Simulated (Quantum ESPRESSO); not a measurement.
# ScF3 (Pm-3m) in Quantum ESPRESSO: settings compared, part 2 of 3

Quantum ESPRESSO 7.5.

## 3. Phonons, AM05

The input, pw.in:

```
&CONTROL
  calculation = 'scf'
  prefix = 'pwscf'
  outdir = './tmp'
  pseudo_dir = './pseudo'
  tprnfor = .true.
  tstress = .true.
  disk_io = 'low'
/
&SYSTEM
  ibrav = 0
  nat = 4
  ntyp = 2
  ecutwfc = 84
  nbnd = 24
  input_dft = 'XC-000I-000I-120L-135L-000I-000I'
  occupations = 'smearing'
  smearing = 'fd'
  degauss = 0.00367493
/
&ELECTRONS
  conv_thr = 8d-10
  electron_maxstep = 120
  mixing_beta = 0.5
/
ATOMIC_SPECIES
Sc    44.9559 Sc.upf
F     18.9984 F.upf
CELL_PARAMETERS angstrom
   4.0124500000    0.0000000000    0.0000000000
   0.0000000000    4.0124500000    0.0000000000
   0.0000000000    0.0000000000    4.0124500000
ATOMIC_POSITIONS crystal
Sc     0.0000000000    0.0000000000    0.0000000000
F      0.0000000000    0.0000000000    0.5000000000
F      0.0000000000    0.5000000000    0.0000000000
F      0.5000000000    0.0000000000    0.0000000000
K_POINTS automatic
4 4 4 1 1 1
```

The input, relax.in:

```
&CONTROL
  calculation = 'vc-relax'
  prefix = 'pwscf'
  outdir = './tmp'
  pseudo_dir = './pseudo'
  tprnfor = .true.
  tstress = .true.
  disk_io = 'low'
  nstep = 40
  forc_conv_thr = 0.0001
  etot_conv_thr = 1d-06
/
&SYSTEM
  ibrav = 0
  nat = 4
  ntyp = 2
  ecutwfc = 84
  nbnd = 24
  input_dft = 'XC-000I-000I-120L-135L-000I-000I'
  occupations = 'smearing'
  smearing = 'fd'
  degauss = 0.00367493
/
&ELECTRONS
  conv_thr = 8d-10
  electron_maxstep = 120
  mixing_beta = 0.5
/
&IONS
  ion_dynamics = 'bfgs'
/
&CELL
  cell_dynamics = 'bfgs'
  press = 0
  press_conv_thr = 0.2
/
ATOMIC_SPECIES
Sc    44.9559 Sc.upf
F     18.9984 F.upf
CELL_PARAMETERS angstrom
   4.0124500000    0.0000000000    0.0000000000
   0.0000000000    4.0124500000    0.0000000000
   0.0000000000    0.0000000000    4.0124500000
ATOMIC_POSITIONS crystal
Sc     0.0000000000    0.0000000000    0.0000000000
F      0.0000000000    0.0000000000    0.5000000000
F      0.0000000000    0.5000000000    0.0000000000
F      0.5000000000    0.0000000000    0.0000000000
K_POINTS automatic
4 4 4 1 1 1
```

The input, scf2.in:

```
&CONTROL
  calculation = 'scf'
  prefix = 'pwscf'
  outdir = './tmp'
  pseudo_dir = './pseudo'
  tprnfor = .true.
  tstress = .true.
  disk_io = 'low'
/
&SYSTEM
  ibrav = 0
  nat = 4
  ntyp = 2
  ecutwfc = 84
  nbnd = 24
  input_dft = 'XC-000I-000I-120L-135L-000I-000I'
  occupations = 'fixed'
/
&ELECTRONS
  conv_thr = 1d-13
  electron_maxstep = 120
  mixing_beta = 0.5
  startingpot = 'file'
  startingwfc = 'file'
/
ATOMIC_SPECIES
Sc    44.9559 Sc.upf
F     18.9984 F.upf
CELL_PARAMETERS angstrom
   4.0300245780    0.0000000000    0.0000000000
   0.0000000000    4.0300245780    0.0000000000
   0.0000000000    0.0000000000    4.0300245780
ATOMIC_POSITIONS crystal
Sc     0.0000000000    0.0000000000    0.0000000000
F      0.0000000000    0.0000000000    0.5000000000
F      0.0000000000    0.5000000000    0.0000000000
F      0.5000000000    0.0000000000    0.0000000000
K_POINTS automatic
4 4 4 1 1 1
```

The input, ph.in:

```
phonons of ScF3
&INPUTPH
  prefix = 'pwscf'
  outdir = './tmp'
  tr2_ph = 1d-16
  fildyn = 'dyn'
  niter_ph = 60
  alpha_mix(1) = 0.7
  epsil = .true.
/
0.0000000000 0.0000000000 0.0000000000
```

The input, dynmat.in:

```
&INPUT
  fildyn = 'dyn'
  asr = 'crystal'
  lperm = .true.
  filout = 'dynmat.disp'
  fileig = 'dynmat.eig'
/
```

The input, dynmat_lo.in:

```
&INPUT
  fildyn = 'dyn'
  asr = 'crystal'
  filout = 'dynmat_lo.disp'
  fileig = 'dynmat_lo.eig'
  q(1) = 0
  q(2) = 0
  q(3) = 1
/
```

Potentials or basis: PseudoDojo 0.4.1 SR PBE standard.

On the command line:

```
$ OMP_NUM_THREADS=1 pw.x -in pw.in > pw.out
$ OMP_NUM_THREADS=1 pw.x -in relax.in > relax.out
$ OMP_NUM_THREADS=1 pw.x -in scf2.in > scf2.out
$ OMP_NUM_THREADS=1 ph.x -in ph.in > ph.out
$ OMP_NUM_THREADS=1 dynmat.x -in dynmat.in > dynmat.out
$ OMP_NUM_THREADS=1 dynmat.x -in dynmat_lo.in > dynmat_lo.out
```

pw.out:

```text
This program is part of the open-source Quantum ESPRESSO suite
     for quantum simulation of materials; please cite
         "P. Giannozzi et al., J. Phys.:Condens. Matter 21 395502 (2009);
         "P. Giannozzi et al., J. Phys.:Condens. Matter 29 465901 (2017);
         "P. Giannozzi et al., J. Chem. Phys. 152 154105 (2020);
     in publications or presentations arising from this work. More details at

     IMPORTANT: XC functional enforced from input :
     Exchange-correlation= XC-000I-000I-120L-135L-000I-000I
                           (   0   0 120 135   0   0   0)
     Any further DFT definition will be discarded
     Please, verify this is what you really want

     Message from routine setup:
     using ibrav=0 with symmetry is DISCOURAGED, use correct ibrav instead

     G-vector sticks info
     --------------------
     sticks:   dense  smooth     PW     G-vecs:    dense   smooth      PW
     Sum        1541    1541    437                45385    45385    6763

     Using Slab Decomposition

     bravais-lattice index     =            0
     lattice parameter (alat)  =       7.5824  a.u.
     unit-cell volume          =     435.9388 (a.u.)^3
     number of atoms/cell      =            4
     number of atomic types    =            2
     number of electrons       =        32.00
     number of Kohn-Sham states=           24
     kinetic-energy cutoff     =      84.0000  Ry
     charge density cutoff     =     336.0000  Ry
     scf convergence threshold =      8.0E-10
     mixing beta               =       0.5000
     number of iterations used =            8  plain     mixing
     Exchange-correlation= XC-000I-000I-120L-135L-000I-000I
                           (   0   0 120 135   0   0   0)

     celldm(1)=   7.582432  celldm(2)=   0.000000  celldm(3)=   0.000000
     celldm(4)=   0.000000  celldm(5)=   0.000000  celldm(6)=   0.000000

     crystal axes: (cart. coord. in units of alat)
               a(1) = (   1.000000   0.000000   0.000000 )
               a(2) = (   0.000000   1.000000   0.000000 )
               a(3) = (   0.000000   0.000000   1.000000 )

     reciprocal axes: (cart. coord. in units 2 pi/alat)
               b(1) = (  1.000000  0.000000  0.000000 )
               b(2) = (  0.000000  1.000000  0.000000 )
               b(3) = (  0.000000  0.000000  1.000000 )

     PseudoPot. # 1 for Sc read from file:
     Sc.upf
     Pseudo is Norm-conserving + core correction, Zval = 11.0
     Generated using ONCVPSP code by D. R. Hamann
     Using radial grid of 1662 points,  6 beta functions with:
                l(1) =   0
                l(2) =   0
                l(3) =   1
                l(4) =   1
                l(5) =   2
                l(6) =   2

     PseudoPot. # 2 for F  read from file:
     F.upf
     Pseudo is Norm-conserving + core correction, Zval =  7.0
     Generated using ONCVPSP code by D. R. Hamann
     Using radial grid of  832 points,  5 beta functions with:
                l(1) =   0
                l(2) =   0
                l(3) =   1
                l(4) =   1
                l(5) =   2

     atomic species   valence    mass     pseudopotential
     Sc               11.00    44.95590     Sc( 1.00)
     F                 7.00    18.99840     F ( 1.00)

     48 Sym. Ops., with inversion, found

   Cartesian axes

     site n.     atom                  positions (alat units)
         1        Sc     tau(   1) = (   0.0000000   0.0000000   0.0000000  )
         2        F      tau(   2) = (   0.0000000   0.0000000   0.5000000  )
         3        F      tau(   3) = (   0.0000000   0.5000000   0.0000000  )
         4        F      tau(   4) = (   0.5000000   0.0000000   0.0000000  )

     number of k points=     4  Fermi-Dirac smearing, width (Ry)=  0.0037
                       cart. coord. in units 2pi/alat
        k(    1) = (   0.1250000   0.1250000   0.1250000), wk =   0.2500000
        k(    2) = (   0.1250000   0.1250000   0.3750000), wk =   0.7500000
        k(    3) = (   0.1250000   0.3750000   0.3750000), wk =   0.7500000
        k(    4) = (   0.3750000   0.3750000   0.3750000), wk =   0.2500000

     Dense  grid:    45385 G-vectors     FFT dimensions: (  45,  45,  45)

     WARNING: libxc functional with ID  120 depends
      on external parameters: check the user_guide of
      QE if you need to modify them or to check their
      default values.

     WARNING: libxc functional with ID  135 depends
      on external parameters: check the user_guide of
      QE if you need to modify them or to check their
      default values.

     Initial potential from superposition of free atoms

     starting charge      31.9973, renormalised to      32.0000
     Starting wfcs are   22 randomized atomic wfcs +    2 random wfcs

     Self-consistent Calculation

     iteration #  1     ecut=    84.00 Ry     beta= 0.50
     Davidson diagonalization with overlap
     ethr =  1.00E-02,  avg # of iterations =  5.5

     total energy              =    -244.28153893 Ry
     estimated scf accuracy    <       0.52368492 Ry

     iteration #  2     ecut=    84.00 Ry     beta= 0.50
     Davidson diagonalization with overlap
     ethr =  1.64E-03,  avg # of iterations =  2.0

     total energy              =    -244.42620801 Ry
     estimated scf accuracy    <       0.12065007 Ry

     iteration #  3     ecut=    84.00 Ry     beta= 0.50
     Davidson diagonalization with overlap
     ethr =  3.77E-04,  avg # of iterations =  2.0

     total energy              =    -244.44964220 Ry
     estimated scf accuracy    <       0.00705429 Ry

     iteration #  4     ecut=    84.00 Ry     beta= 0.50
     Davidson diagonalization with overlap
     ethr =  2.20E-05,  avg # of iterations =  3.2

     total energy              =    -244.45060759 Ry
     estimated scf accuracy    <       0.00034634 Ry

     iteration #  5     ecut=    84.00 Ry     beta= 0.50
     Davidson diagonalization with overlap
     ethr =  1.08E-06,  avg # of iterations =  3.2

     total energy              =    -244.45061250 Ry
     estimated scf accuracy    <       0.00005317 Ry

     iteration #  6     ecut=    84.00 Ry     beta= 0.50
     Davidson diagonalization with overlap
     ethr =  1.66E-07,  avg # of iterations =  2.0

     total energy              =    -244.45062463 Ry
     estimated scf accuracy    <       0.00001151 Ry

     iteration #  7     ecut=    84.00 Ry     beta= 0.50
     Davidson diagonalization with overlap
     ethr =  3.60E-08,  avg # of iterations =  2.0

     total energy              =    -244.45062589 Ry
     estimated scf accuracy    <       0.00001029 Ry

     iteration #  8     ecut=    84.00 Ry     beta= 0.50
     Davidson diagonalization with overlap
     ethr =  3.21E-08,  avg # of iterations =  2.0

     total energy              =    -244.45062783 Ry
     estimated scf accuracy    <       0.00000001 Ry

     iteration #  9     ecut=    84.00 Ry     beta= 0.50
     Davidson diagonalization with overlap
     ethr =  3.72E-11,  avg # of iterations =  3.0

     total energy              =    -244.45062785 Ry
     estimated scf accuracy    <          3.6E-09 Ry

     iteration # 10     ecut=    84.00 Ry     beta= 0.50
     Davidson diagonalization with overlap
     ethr =  1.13E-11,  avg # of iterations =  4.2

     total energy              =    -244.45062785 Ry
     estimated scf accuracy    <          1.5E-09 Ry

     iteration # 11     ecut=    84.00 Ry     beta= 0.50
     Davidson diagonalization with overlap
     ethr =  4.83E-12,  avg # of iterations =  2.0

     End of self-consistent calculation

          k = 0.1250 0.1250 0.1250 (  5671 PWs)   bands (ev):

   -45.9553 -24.7502 -24.7476 -24.7476 -20.0034 -19.7827 -19.7827  -2.0891
    -2.0410  -2.0410  -1.0975  -1.0584  -1.0584  -0.7615  -0.7615  -0.6833
     6.4175   6.4374   6.4374   8.2764   8.2764   8.5584  15.2378  15.2378

          k = 0.1250 0.1250 0.3750 (  5659 PWs)   bands (ev):

   -45.9518 -25.0612 -24.7461 -24.7444 -19.9284 -19.7791 -19.2215  -3.0591
    -1.9836  -1.9456  -1.6915  -1.5181  -1.0604  -0.8728  -0.7372  -0.6444
     6.4566   7.0298   7.0437   8.2933   9.2402  10.1333  12.6650  16.1880

          k = 0.1250 0.3750 0.3750 (  5673 PWs)   bands (ev):

   -45.9484 -25.0580 -25.0567 -24.7420 -19.8517 -19.2307 -19.2078  -3.0650
    -3.0226  -2.2798  -1.8826  -1.5931  -1.5478  -0.7668  -0.7646  -0.3006
     7.0539   7.0675   7.5352   8.7956  10.2466  11.1382  13.3594  13.7087

          k = 0.3750 0.3750 0.3750 (  5698 PWs)   bands (ev):

   -45.9450 -25.0549 -25.0530 -25.0530 -19.2433 -19.2046 -19.2046  -3.0676
    -3.0112  -3.0112  -2.2764  -2.2241  -2.2241  -0.3221  -0.3221  -0.2743
     7.5443   7.5683   7.5683  10.2592  10.2592  11.8308  13.7217  14.5233

     the Fermi energy is     0.9022 ev

!    total energy              =    -244.45062785 Ry
     estimated scf accuracy    <          5.7E-11 Ry
     smearing contrib. (-TS)   =      -0.00000000 Ry
     internal energy E=F+TS    =    -244.45062785 Ry

     The total energy is F=E-TS. E is the sum of the following terms:
     one-electron contribution =    -159.10884691 Ry
     hartree contribution      =      91.88426975 Ry
     xc contribution           =     -48.51037838 Ry
     ewald contribution        =    -128.71567231 Ry

     convergence has been achieved in  11 iterations

     Forces acting on atoms (cartesian axes, Ry/au):

     atom    1 type  1   force =     0.00000000    0.00000000    0.00000000
     atom    2 type  2   force =     0.00000000    0.00000000    0.00000000
     atom    3 type  2   force =     0.00000000    0.00000000    0.00000000
     atom    4 type  2   force =     0.00000000    0.00000000    0.00000000

     Total force =     0.000000     Total SCF correction =     0.000000

     Computing stress (Cartesian axis) and pressure

          total   stress  (Ry/bohr**3)                   (kbar)     P=       12.67
   0.00008616   0.00000000   0.00000000           12.67        0.00        0.00
   0.00000000   0.00008616   0.00000000            0.00       12.67        0.00
   0.00000000   0.00000000   0.00008616            0.00        0.00       12.67

=------------------------------------------------------------------------------=
   JOB DONE.
=------------------------------------------------------------------------------=
```

Wall time 5 min (1 thread of Intel Xeon at 2.70GHz, shared host); peak memory 0.11 GiB.

What came out:

| Item | Value |
| --- | --- |
| Free energy | -3325.9237 eV |
| Relaxed volume | 16.36 Å³/atom |
| Relaxed cell | a = 4.030 Å, b = 4.030 Å, c = 4.030 Å, α = 90.00°, β = 90.00°, γ = 90.00° |
| Space group after relaxing (to 0.05 Å) | Pm-3m (No. 221) |
| Pressure after relaxing | 0.0 GPa |
| Electronic dielectric tensor (diagonal) | 2.22 |
| Born charges (mean of the diagonal) | Sc +3.99; F -1.32 e |
| Highest phonon frequency at Γ, LO-TO splitting left out | 430 cm⁻¹ |
| Most unstable mode | 28i cm⁻¹ |
| Static dielectric tensor (diagonal) | 8.64 |

The path:
| step | energy change (eV) | largest force (eV/Å) | pressure (GPa) | volume (Å³) |
| --- | --- | --- | --- | --- |
| 1 | 0.0000 | 0.0000 | 1.27 | 64.60 |
| 2 | -0.0025 | 0.0000 | 0.63 | 65.02 |
| 3 | -0.0033 | 0.0000 | 0.02 | 65.44 |
| 4 | -0.0033 | 0.0000 | 0.00 | 65.45 |

Final structure:
```cif
data_structure
_symmetry_space_group_name_H-M 'P 1'
_symmetry_Int_Tables_number 1
_cell_length_a 4.0300
_cell_length_b 4.0300
_cell_length_c 4.0300
_cell_angle_alpha 90.000
_cell_angle_beta 90.000
_cell_angle_gamma 90.000
_cell_volume 65.45
loop_
_atom_site_label
_atom_site_type_symbol
_atom_site_fract_x
_atom_site_fract_y
_atom_site_fract_z
_atom_site_occupancy
Sc1 Sc 0.00000 0.00000 0.00000 1
F1 F 0.00000 0.00000 0.50000 1
F2 F 0.00000 0.50000 0.00000 1
F3 F 0.50000 0.00000 0.00000 1
```

Phonon frequencies in cm⁻¹ (negative: imaginary):
```tsv
q point	frequencies
(0.000, 0.000, 0.000)	-28 -28 -28 133 133 133 195 195 195 430 430 430
```

Electronic dielectric tensor:
```
2.22 0.00 0.00
0.00 2.22 0.00
0.00 0.00 2.22
```

Born effective charge tensors (e):
atom 1, Sc
```
3.99 0.00 0.00
0.00 3.99 0.00
0.00 0.00 3.99
```
atom 2, F
```
-0.64  0.00  0.00
 0.00 -0.64  0.00
 0.00  0.00 -2.69
```
atom 3, F
```
-0.64  0.00  0.00
 0.00 -2.69  0.00
 0.00  0.00 -0.64
```
atom 4, F
```
-2.69  0.00  0.00
 0.00 -0.64  0.00
 0.00  0.00 -0.64
```

Optical modes at Γ, degenerate ones joined, polar ones without the macroscopic field:
```tsv
cm⁻¹	components	symmetry	active in	IR intensity, summed ((D/Å)²/amu)
133	3	T2u	silent	0.00
194	3	T1u	IR	14.08
430	3	T1u	IR	39.79
```

Zone-centre frequencies without and with the macroscopic field along z (cm⁻¹):
|  | optical modes in rising order |
| --- | --- |
| without | 133 133 133 194 194 194 430 430 430 |
| with the field | 133 133 133 194 194 253 430 430 649 |

Static dielectric tensor, electrons and zone-centre modes:
```
8.64 0.00 0.00
0.00 8.64 0.00
0.00 0.00 8.64
```

Caveat: the potentials were made for another functional, which shifts forces and pressure; before the sum rule the acoustic modes lie tens of cm⁻¹ from zero, a sign that the density grid also shifts the optical modes.

(Continued in part 3 of 3.)
